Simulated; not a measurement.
## HBr: what symmetry allows forces and stress to be

```yaml
crystal:
  lattice:
    - [0.03741, 2.88875, 3.21851]
    - [2.94567, 0.00000, 3.25279]
    - [2.90826, 2.88875, 0.03427]
  atoms:
    - { symbol: H, position: [0.98785, 0.00921, 0.01215] }
    - { symbol: Br, position: [0.51215, 0.49079, 0.48785] }
```

Level of theory: DFT PBE, scalar-relativistic, plane waves, PAW.

Plane waves to 420 eV, a k mesh through Γ of 10×10×10 on the computed 2-atom cell and Gaussian smearing (0.10 eV); no spin polarisation.

This distorted cell has space group Cm, with 2 operations.

**Question.** Without a calculation: in which directions can each atom feel a force?

**Answer.** A force must be left unchanged by every operation that keeps its atom in place, so it lies in the space that those operations leave fixed. Atoms that the group maps onto each other feel forces of one size.
```json
{"atom": "H1", "site symmetry": "m", "operations at the site": "2", "equivalent to atom": "1", "allowed force (Cartesian)": "in the plane normal to (0.00, 1.00, 0.00)"}
{"atom": "Br2", "site symmetry": "m", "operations at the site": "2", "equivalent to atom": "2", "allowed force (Cartesian)": "in the plane normal to (0.00, 1.00, 0.00)"}
```

That leaves 4 independent force components of 6, tied by 2 conditions that the forces sum to zero, so 2 remain. A relaxation in this cell that keeps the symmetry moves the atoms in these directions alone.

**Question.** And the stress tensor?

**Answer.** It must be invariant under the point group, which leaves 4 independent components: yz, xy vanish.

**Question.** Do the computed values obey this?

**Answer.** Yes. Forces (eV/Å):
```
H1   0.474  0.000 -0.012
Br2 -0.474  0.000  0.012
```

Stress (GPa, compression positive, xx yy zz yz xz xy): -8.39 -8.23 -3.02 0.00 -0.23 0.00. The program imposes the same operations on density, forces and stress, so this confirms the analysis and is no independent test of the calculation.

Cost: the PBE single point behind this (2 atoms in its input) needed 8.1 s of wall time on one thread (processor not recorded). The program was a development build.
